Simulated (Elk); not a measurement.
# SnSe2: equation of state with PBEsol

The system is SnSe2.

```xyz
3
Lattice="3.8110 0.0000 0.0000 -1.9055 3.3004 0.0000 0.0000 0.0000 6.1360" Properties=species:S:1:pos:R:3 pbc="T T T"
Sn    0.0000    0.0000    0.0000
Se    1.9055    1.1001    4.6081
Se    0.0000    2.2003    1.5279
```

```
Program             : Elk 11.2.3 (patched build)
Task                : equation of state
Functional          : PBEsol
Potentials or basis : APW+lo converged
rgkmax              : 10
k mesh              : 8 × 8 × 5
Occupations         : fermi-dirac, width 0.05 eV
Spin                : no spin polarisation
```

```
Equilibrium volume                        : 26.66 Å³/atom
Bulk modulus at fixed shape and positions : 65 GPa
Pressure derivative of the bulk modulus   : 4.7
```

Energy against volume, from the lowest point:
```
volume (Å³/atom)  energy (meV/atom)
          24.182              56.00
          24.697              33.75
          25.212              17.62
          25.726               7.00
          26.241               1.30
          26.755               0.00
          27.270               2.62
```

All runs of the series together: 13 min on 4 threads of Arm Neoverse V1, on a shared host.

Caveat: the cell was scaled at fixed shape and fractional positions, which overstates the stiffness of a crystal with free parameters, most of all of layers and chains; this functional lacks dispersion, which binds the layers, so the pressure and a relaxed spacing across them are unreliable.
